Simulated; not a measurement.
The cell is a 6-atom cell of CaHCl (P4/nmm) from a materials database; cell and atoms were relaxed with r2SCAN. Space group P4/nmm (No. 129), tetragonal; a = 3.805 Å, c = 6.912 Å in the conventional setting, 16.68 Å³ an atom. Ca is surrounded by 4 H at 2.32 Å and 5 Cl at 2.90–3.19 Å; H is surrounded by 4 Ca at 2.32 Å and 4 Cl at 3.06 Å; Cl is surrounded by 5 Ca at 2.90–3.19 Å and 4 H at 3.06 Å.

5 runs of a plane-wave code on this cell differ in the functional (and in the settings that go with it). Levels are in eV from each run's valence top; v1 is the last filled band, c1 the first empty one.

Run A, mean stress +0.9 GPa (compression positive):

| point | v5 | v3 | v1 | c1 | c2 | c3 |
| --- | --- | --- | --- | --- | --- | --- |
| Γ | -2.06 | -1.53 | -0.03 | 4.13 | 4.83 | 5.40 |
| X | -2.56 | -2.06 | -0.40 | 4.82 | 4.82 | 5.46 |
| M | -2.38 | -2.35 | -0.99 | 4.32 | 4.32 | 7.10 |
| Z | -2.37 | -1.52 | 0.00 | 3.79 | 4.72 | 5.44 |

Run B, mean stress 0.0 GPa (compression positive):

| point | v5 | v3 | v1 | c1 | c2 | c3 |
| --- | --- | --- | --- | --- | --- | --- |
| Γ | -2.15 | -1.67 | -0.02 | 4.61 | 5.34 | 5.92 |
| X | -2.68 | -2.20 | -0.46 | 5.34 | 5.34 | 5.99 |
| M | -2.52 | -2.49 | -1.04 | 4.87 | 4.87 | 7.68 |
| Z | -2.52 | -1.66 | 0.00 | 4.25 | 5.39 | 5.96 |

Run C, mean stress -4.0 GPa (compression positive):

| point | v5 | v3 | v1 | c1 | c2 | c3 |
| --- | --- | --- | --- | --- | --- | --- |
| Γ | -2.13 | -1.56 | -0.04 | 3.89 | 4.58 | 5.20 |
| X | -2.61 | -2.10 | -0.39 | 4.58 | 4.58 | 5.26 |
| M | -2.45 | -2.41 | -0.98 | 4.03 | 4.03 | 6.94 |
| Z | -2.42 | -1.54 | 0.00 | 3.53 | 4.38 | 5.24 |

Run D, mean stress +0.5 GPa (compression positive):

| point | v5 | v3 | v1 | c1 | c2 | c3 |
| --- | --- | --- | --- | --- | --- | --- |
| Γ | -2.40 | -1.84 | -0.02 | 5.38 | 6.15 | 6.77 |
| X | -2.97 | -2.39 | -0.57 | 6.13 | 6.13 | 6.90 |
| M | -2.76 | -2.73 | -1.20 | 5.46 | 5.46 | 8.80 |
| Z | -2.74 | -1.83 | 0.00 | 4.97 | 5.83 | 6.84 |

Run E, mean stress +6.0 GPa (compression positive):

| point | v5 | v3 | v1 | c1 | c2 | c3 |
| --- | --- | --- | --- | --- | --- | --- |
| Γ | -3.04 | -2.42 | -0.01 | 12.88 | 13.76 | 14.36 |
| X | -3.86 | -3.06 | -0.92 | 13.72 | 13.72 | 14.54 |
| M | -3.54 | -3.48 | -1.72 | 12.61 | 12.61 | 17.15 |
| Z | -3.53 | -2.41 | 0.00 | 12.19 | 12.97 | 14.77 |

**Question.** Match the runs to LDA, PBE, r2SCAN, HSE06, Hartree-Fock.

**Answer.** A is PBE, B is r2SCAN, C is LDA, D is HSE06, E is Hartree-Fock. In order of the gap: LDA 3.53, PBE 3.79, r2SCAN 4.25, HSE06 4.97, Hartree-Fock 12.19 eV. The stress vanishes for r2SCAN, which relaxed the cell.

Calculated for a static, non-magnetic cell.

The program warns that its thresholds are loose for a hybrid's stress.

The meshes of the hybrids are coarse, so their gaps aren't converged to the digits shown.

Run times: 7 timed runs behind this (inputs of 6 atoms) needed 1.9 s to 1.7 min of wall time each (median 14 s), on 2 threads of AMD EPYC 7R13 (Zen 3), plus one NVIDIA H100 GPU for 2 of the runs. For example: LDA single point, 1.9 s on 2 threads; PBE band structure, 3.1 s on 2 threads; r2SCAN single point, 4.7 s on 2 threads; PBE relaxation, 14 s on 2 threads; r2SCAN relaxation, 31 s on 2 threads; HSE06 single point, 1.7 min on one NVIDIA H100 GPU, with 2 threads. This isn't a like-for-like benchmark. The hosts were shared, so the times are rough. The program was a development build.
